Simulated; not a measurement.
**Field gradients of AlHO₂ from run to run**

Cell of run 1: an entry of the Crystallography Open Database (COD) whose atoms were relaxed with PBE, the cell held.

Space group Pnma (No. 62); a = 9.3200, b = 2.8120, c = 4.3150 Å.

| site | Wyckoff | site symmetry | x | y | z |
| --- | --- | --- | --- | --- | --- |
| Al | 4c | .m. | 0.8587 | 0.2500 | 0.0486 |
| H | 4c | .m. | 0.0950 | 0.2500 | 0.4230 |
| O9 | 4c | .m. | 0.1959 | 0.2500 | 0.6988 |
| O13 | 4c | .m. | 0.0549 | 0.2500 | 0.2017 |

One atom of each set is listed.

All runs are DFT with the program (plane waves and PAW, scalar-relativistic unless spin–orbit coupling is named, Γ-centred meshes, Fermi–Dirac smearing where given) in this cell.

Run 1: PBE, gradients read without the response of the cores, atoms relaxed; 420 eV, 3×7×5 k-points, smearing 0.02 eV.
Run 2: r2SCAN, gradients read without the response of the cores, at the relaxed atoms; 500 eV, 3×7×5 k-points, smearing 0.02 eV.
Run 3: PBE, gradients read without the response of the cores, at the relaxed atoms; 300 eV, 3×7×5 k-points, smearing 0.02 eV; this cutoff lies below the one recommended for these PAW files.

| run | Al V_zz (η) | H V_zz (η) | O9 V_zz (η) | O13 V_zz (η) |
| --- | --- | --- | --- | --- |
| 1 | -0.63 (0.80) | 2.05 (0.02) | -2.41 (0.67) | 7.41 (0.11) |
| 2 | -0.63 (0.79) | 1.94 (0.03) | -2.38 (0.65) | 7.70 (0.10) |
| 3 | ? | ? | ? | ? |

V_zz in 10²¹ V/m².

Q: Estimate the row of run 3.

A: Al: -0.64 (0.80); H: 1.97 (0.03); O9: -2.26 (0.64); O13: 7.12 (0.11). It lies nearest to run 1, from whose tensors on these sites it differs by 0.30 at most (largest principal value of the difference, on O13). Taken one at a time, the cutoff moves the tensors on these sites by up to 0.30 (largest principal value of the change, on O13), the functional (r2SCAN with its higher cutoff) by 0.29 (O13).

In run 2 the atoms aren't at the calculated equilibrium (largest force 0.34 eV/Å). The cell isn't the equilibrium one in runs 1, 3 (calculated pressure 12, 10 GPa), and the entry's cell may itself be off. The entry's hydrogen positions were far off; the other atoms hardly move on relaxation.

Cost: 3 timed runs behind this (inputs of 16 atoms) took 3.7 to 24 s of wall time each, on one thread of AMD EPYC 9R14 (Zen 4). Launch command: `dft run input.yaml --threads 1 --pin off --max-ram 3072MiB --backend cpu --events-out ev --progress --plain --runs-dir out`. The hosts were shared, and the program was a development build.
